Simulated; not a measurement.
CsAu: levels with and without spin–orbit coupling

```
Cs Au
1.0
     4.28285    0.00000    0.00000
     0.00000    4.28285    0.00000
     0.00000    0.00000    4.28285
Cs Au
1 1
Direct
  0.00000 0.00000 0.00000
  0.50000 0.50000 0.50000
```

Atom numbers follow the list: Cs1, Au2.

Structure from Materials Project entry mp-2667 (possibly hypothetical), not relaxed further.

Methods: DFT, LDA, all-electron LAPW, scalar-relativistic; DFT, LDA, all-electron LAPW, Dirac equation with spin-orbit coupling.

The runs use a Γ-centred 7×7×7 k mesh, Fermi–Dirac smearing of 0.02 eV, basis error target 1 meV/atom, no spin polarisation.

Levels between -8 and 5 eV, each run counted from its own valence-band top. Scalar levels are listed once for both spins; with the coupling every spinor state is counted. Levels near the edges of the range can cross them.

**Question.** At Γ (0.000, 0.000, 0.000) the scalar-relativistic levels are -7.85 (×3), -3.02, -2.39 (×2), -1.99 (×3), 4.03 (×2). What are they with spin–orbit coupling?

**Answer.** -7.29 (×4), -3.09 (×4), -3.01 (×2), -1.67 (×4), -1.41 (×2), 4.07 (×4).

**Question.** At R (0.500, 0.500, 0.500) the scalar-relativistic levels are -1.97 (×3), -1.76 (×2), 0.00, 1.61 (×3). What are they with spin–orbit coupling?

**Answer.** -7.88 (×4), -2.83 (×4), -1.47 (×2), -1.23 (×4), 0.00 (×2), 1.23 (×2), 1.77 (×4).

**Question.** At M (0.500, 0.500, 0.000) the scalar-relativistic levels are -7.71, -2.48, -2.30, -2.15 (×2), -1.77, -1.10, 3.51 (×2), 4.42. What are they with spin–orbit coupling?

**Answer.** -7.96 (×2), -7.35 (×2), -3.13 (×2), -3.02 (×2), -2.00 (×2), -1.66 (×2), -1.35 (×2), -0.96 (×2), 3.29 (×2), 3.60 (×2), 4.46 (×2).

**Question.** Without the coupling the gap is 0.91 eV, indirect from R (0.5, 0.5, 0.5) to X (0, 0.5, 0). And with it?

**Answer.** 0.89 eV, indirect from R (0.5, 0.5, 0.5) to X (0, 0.5, 0).

Timing: of two timed runs behind this (inputs of 2 atoms), the shorter took 13 s of wall time and the longer 68 s, on one thread (processor not recorded). The program was a development build.
